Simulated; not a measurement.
# CsB₅O₈: O-17 NMR of the central transition

Cell: a Materials Project structure (computed, not necessarily an observed phase), taken as it stands.

Space group Pnma (No. 62); a = 8.1335, b = 9.7083, c = 8.4486 Å.

```
site  Wyckoff  site symmetry       x       y       z
  Cs       4c            .m.  0.5393  0.7500  0.2100
  B5       4c            .m.  0.0873  0.2500  0.1183
  B9       8d              1  0.2731  0.3627  0.3482
 B17       8d              1  0.2445  0.4712  0.0848
 O25       4c            .m.  0.3466  0.7500  0.7870
 O29       8d              1  0.3151  0.4642  0.2335
 O37       8d              1  0.1381  0.3723  0.0321
 O45       4c            .m.  0.0969  0.7500  0.8772
 O49       8d              1  0.2870  0.5842  0.9960
```

One atom of each set is listed.

Computed with an electronic-structure code: DFT, r2SCAN, plane waves and PAW, scalar-relativistic, 500 eV cutoff, Γ-centred 3×3×3 k-points, Fermi–Dirac smearing 0.02 eV.

O-17 has I = 5/2 and Q = -25.58 mb (Pyykkö 2018); at 21.1 T its Larmor frequency is ν₀ = 121.8 MHz. Only the quadrupole interaction is simulated: positions count from each site's isotropic chemical shift, and J coupling is left out, as are shift anisotropy and dipolar coupling, which fast spinning averages.

(1) Give C_Q, η, the quadrupolar product P_Q = |C_Q|(1 + η²/3)^½, the second-order isotropic shift and the breadth of the pattern (fast magic-angle spinning) for each O site.

Answers

(1) 

```csv
site,first shell,C_Q (MHz),η,P_Q (MHz),δ_QIS (ppm),breadth (kHz)
O25,3 B at 1.52–1.55 Å,6.59,0.33,6.71,-18.2,5.11
O29,"2 B at 1.38–1.42 Å, angle 124°; also 1 Cs at 3.33 Å",-5.62,0.22,5.66,-13.0,3.58
O37,"2 B at 1.37–1.45 Å, angle 126°; also 1 Cs at 3.30 Å",-5.66,0.10,5.67,-13.0,3.49
O45,3 B at 1.50–1.54 Å,7.73,0.32,7.87,-25.0,7.01
O49,"2 B at 1.37–1.44 Å, angle 133°; also 1 Cs at 3.17 Å",-6.14,0.25,6.21,-15.6,4.32
```

δ_QIS = −(ν_Q²/30ν₀²)[I(I+1) − 3/4](1 + η²/3) × 10⁶ ppm with ν_Q = 3|C_Q|/[2I(2I−1)]; it falls as 1/B₀² in ppm, and the breadth as 1/B₀ in kHz.

At O29, O37 and O49 V_zz runs parallel to the line that joins its two neighbours (within 2°) in each case. At O25 and O45 V_zz stands upright on the plane through its three neighbours (within 2°) in each case.

The largest force is 0.3 eV/Å, so the atoms aren't at the calculated equilibrium and relaxing them would move these values.

Timing: the run behind this (56 atoms in its input) needed 5.1 min of wall time on one thread of Arm Neoverse V1. The command was `dft run input.yaml --threads 1 --pin off --max-ram 3072MiB --backend cpu --events-out ev --progress --plain --runs-dir out`. The host was shared, and the program was a development build.
